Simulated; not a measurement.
## Li2S with phosphorus replacing S — gradients around a point defect

Defect: phosphorus replacing S, cell charge -1, 24 atoms; a supercell of Li2S (antifluorite type, Fm-3m) built from a structure deposited in the COD, with the ions relaxed around the defect (PBE).

```cif
data_Li16PS7
_symmetry_space_group_name_H-M 'Fm-3m'
_symmetry_Int_Tables_number 225
_cell_length_a 11.3780
_cell_length_b 11.3780
_cell_length_c 11.3780
_cell_angle_alpha 90.000
_cell_angle_beta 90.000
_cell_angle_gamma 90.000
loop_
_atom_site_label
_atom_site_type_symbol
_atom_site_symmetry_multiplicity
_atom_site_Wyckoff_symbol
_atom_site_fract_x
_atom_site_fract_y
_atom_site_fract_z
Li1 Li 32 f 0.1219 0.1219 0.1219
Li4 Li 32 f 0.6266 0.3734 0.3734
P P 4 a 0.0000 0.0000 0.0000
S18 S 24 d 0.2500 0.2500 0.0000
S24 S 4 b 0.5000 0.5000 0.5000
```

One atom of each set is listed; the run and its k-mesh use a cell of 24 atoms with edges of 8.05, 8.05, 8.05 Å.

Method: Kohn–Sham DFT, PBE, plane waves and PAW, scalar-relativistic, 420 eV cutoff, Γ-centred 3×3×3 k-points, Fermi–Dirac smearing 0.01 eV, cell charge -1.

C_Q = eQV_zz/h, which is 24.18 MHz for Q = 1 b and V_zz = 10²¹ V/m²; η = (V_xx − V_yy)/V_zz.

Moments used: Q(7Li) = -40.10 mb; Q(33S) = -69.40 mb. A dash for C_Q marks nuclei without such a moment.

(1) List the sites by distance from the defect with their parameters.

## Answers

(1) The run is not spin-polarised.

| site | atoms alike | distance (Å) | V_zz (10²¹ V/m²) | η | C_Q (MHz) |
| --- | --- | --- | --- | --- | --- |
| P | 1 | 0.00 | 0.00 | – | – |
| Li1 | 8 | 2.40 | -0.13 | 0.00 | 0.122 |
| S18 | 6 | 4.02 | -1.09 | 0.11 | 1.83 |
| Li4 | 8 | 4.71 | 0.022 | 0.00 | -0.022 |
| S24 | 1 | 5.69 | 0.00 | – | 0 |

In the pure host every site is cubic and has no gradient, so all of these come from the defect and its images; values under about 0.05 can also be noise of the relaxation.

The impurity has 8 Li at 2.40 Å.

The defect repeats with the cell of 24 atoms, so it feels its images. S18, Li4 and S24 lie about as near to a second image as to the first, so V_zz and η there (zeros too) aren't those beside a lone defect. The relaxation keeps the site symmetry m-3m of the start, so the impurity can't leave its site; a start off the site could end lower. A uniform background compensates the cell's charge. With these PAW files V_zz is typically within 2 to 3 % of all-electron values, but misses above 10 % occur on Li.

Time and hardware: a run of the calculation behind this (24 atoms in its input) needed 10 s (wall time) on one thread of AMD EPYC 9R45 (Zen 5). The command was `dft run input.yaml --threads 1 --pin off --max-ram 2560MiB --backend cpu --events-out ev --progress --plain --runs-dir out`. The machine was shared, and the program was a development build.
